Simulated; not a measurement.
## Uniaxial strain in Ti5Si3

Cell: a COD entry whose atoms were relaxed with PBE, the cell held.

```
CELL_PARAMETERS angstrom
7.46500 0.00000 0.00000
-3.73250 6.46488 0.00000
0.00000 0.00000 5.16200
ATOMIC_POSITIONS crystal
Ti 0.33333 0.66667 0.00000
Ti 0.66667 0.33333 0.50000
Ti 0.66667 0.33333 0.00000
Ti 0.33333 0.66667 0.50000
Ti 0.25071 0.00000 0.25000
Ti 0.25071 0.25071 0.75000
Ti 0.00000 0.25071 0.25000
Ti 0.74929 0.00000 0.75000
Ti 0.74929 0.74929 0.25000
Ti 0.00000 0.74929 0.75000
Si 0.60829 0.00000 0.25000
Si 0.60829 0.60829 0.75000
Si 0.00000 0.60829 0.25000
Si 0.39171 0.00000 0.75000
Si 0.39171 0.39171 0.25000
Si 0.00000 0.39171 0.75000
```

Atom numbers follow the list; atoms alike are taken as one site, whose name carries the number of the first.

All values are calculated (DFT, PBE, plane waves and PAW, scalar-relativistic, 420 eV cutoff, Γ-centred 6×6×7 k-points, Fermi–Dirac smearing 0.05 eV), not measured.

The cell is stretched along z (the third Cartesian axis of the run's cell), x and y held, and the ions relax again each time. Tension counts as positive.

| strain along z (%) | stress along z (GPa) | stress along x (GPa) |
| --- | --- | --- |
| -3 | -7.1 | -1.7 |
| -2 | -4.1 | -1.0 |
| -1 | -1.3 | -0.5 |
| 0 | 1.4 | 0.1 |
| +1 | 3.9 | 0.6 |
| +2 | ? | ? |
| +3 | 8.4 | 1.5 |

Problem. Estimate the row at +2 % from the others.

Solution. stress along z (GPa): 6.2; stress along x (GPa): 1.1. Worked: parabolas through the other 6 rows give 6.2 and 1.1 GPa at +2 %. Their slopes at zero strain are 258 GPa (the stiffness along z) and 54 GPa (the coupling of z to x).

All values belong to this cell and structure model.

Time and hardware: 7 timed runs behind this (inputs of 16 atoms) took 9.9 to 17 s of wall time each (median 12 s), on 4 threads of AMD EPYC 9R45 (Zen 5). Launch command: `dft run input.yaml --threads 4 --pin off --max-ram 8192MiB --backend cpu --events-out ev --progress --plain --runs-dir out`. The hosts were shared, and the program was a development build.
